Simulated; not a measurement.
A plane-wave DFT run (scalar-relativistic PAW potentials unless the input names others): input and command.

```yaml
crystal:
  lattice:
    - [-1.626541875, 1.554958125, 2.91565]
    - [1.626541875, -1.554958125, 2.91565]
    - [1.626541875, 1.554958125, -2.91565]
  atoms:
    - { symbol: Sn, position: [0.0, 0.0, 0.0] }
basis:
  ecutwfc: 420
kpoints:
  mp_grid: { grid: [1, 1, 1] }
hamiltonian:
  xc: pbe
scf:
  occupations: { method: gaussian, width: 0.15 }
  max_iter: 50
output:
  forces: true
  eigenvalues: true
  stress: true
```

```bash
dft run input.yaml --threads 1 --pin off --max-ram 2560MiB --backend cpu --events-out ev --progress --plain --runs-dir out
```

Abridged log:
```
Basis set: ecut = 420 eV, 569 PW (Γ), exchange–correlation on 50×50×50 points (8 copies of the dense FFT grid, shifted against one another)
Bands: 11, of which v1, the nominal top of the filled ones, is band 7 counted from 1 (6 counted from 0)
Symmetry: 8 space group operations
k-points: 1
SCF iter   1: F=—  HF=-6016.413998 eV  |F-HF|=—  |Δ(HF+E_count)|=         —  Δρ=7.14e-2  dr2=1.51e0  ethr=1.77e-3  ⟨swp⟩=5.0  Hψ=63  notcnv=0
SCF iter   2: F=—  HF=-6016.186150 eV  |F-HF|=—  |Δ(HF+E_count)|=   2.28e-1  Δρ=2.83e-2  dr2=1.90e-1  ethr=1.77e-3  ⟨swp⟩=2.0  Hψ=25  notcnv=0
SCF iter   3: F=—  HF=-6016.246127 eV  |F-HF|=—  |Δ(HF+E_count)|=   6.00e-2  Δρ=6.96e-3  dr2=1.54e-2  ethr=1.36e-3  ⟨swp⟩=4.0  Hψ=19  notcnv=0
SCF iter   4: F=—  HF=-6016.248257 eV  |F-HF|=—  |Δ(HF+E_count)|=   2.13e-3  Δρ=3.37e-3  dr2=2.51e-3  ethr=1.10e-4  ⟨swp⟩=3.0  Hψ=16  notcnv=0
SCF iter   5: F=—  HF=-6016.249267 eV  |F-HF|=—  |Δ(HF+E_count)|=   1.01e-3  Δρ=1.76e-3  dr2=7.86e-4  ethr=1.79e-5  ⟨swp⟩=2.0  Hψ=12  notcnv=0
SCF iter   6: F=—  HF=-6016.249355 eV  |F-HF|=—  |Δ(HF+E_count)|=   8.79e-5  Δρ=3.86e-4  dr2=3.80e-5  ethr=5.61e-6  ⟨swp⟩=2.0  Hψ=13  notcnv=0
SCF iter   7: F=—  HF=-6016.249360 eV  |F-HF|=—  |Δ(HF+E_count)|=   4.99e-6  Δρ=2.94e-5  dr2=2.08e-7  ethr=2.71e-7  ⟨swp⟩=3.0  Hψ=18  notcnv=0
SCF iter   8: F=-6016.249360 eV  HF=-6016.249360 eV  |F-HF|=7.38e-9  |Δ(HF+E_count)|=   7.05e-8  Δρ=8.20e-6  dr2=2.04e-8  ethr=7.14e-10  ⟨swp⟩=6.0  Hψ=52  notcnv=0
SCF 1 converged in 8 iterations: F = -6016.249360 eV  dr2 = 2.04e-8
SCF converged after 8 iterations
Free energy (F): -6016.249360 eV
Harris-Foulkes:  -6016.249360 eV  (|F-HF|=7.38e-9)
Internal energy: -6016.217464 eV  (E = F + TS)
E sigma→0 (E₀):  -6016.233412 eV
Entropy (-TS):   -0.031896 eV (-31.896 meV/atom)
Fermi energy:    15.975419 eV
--- Forces (eV/Å), atoms counted from 1 ---
  atom   1  Sn     0.00000000     0.00000000     0.00000000
--- Stress (GPa, compression-positive) ---
      -17.828864       0.000000       0.000000
        0.000000     -59.540827       0.000000
        0.000000       0.000000     189.199131
  P = ⅓ Tr σ = 37.2765 GPa (372.765 kbar)
```

Task: What is wrong with this input?

Result: The fault is one k-point for a small cell (kpoints.mp_grid.grid: [20, 20, 20] → [1, 1, 1], the first being the value of the sound run). Setting it back cures it. The run converged all the same, with an energy at zero smearing 7.9 eV/atom above the reference's, pressure 37.28 GPa, largest force 0.000 eV/Å, gap on the mesh 0.39 eV, so convergence alone doesn't show that an input is right. A reference run from the same start on usual settings converged with pressure -1.49 GPa, largest force 0.000 eV/Å, no gap on the mesh.

The run took 0.53 s on 1 thread of Intel(R) Xeon(R) Platinum 8259CL CPU @ 2.50GHz (Skylake/Cascade Lake), on a shared host, peak memory 0.3 GiB.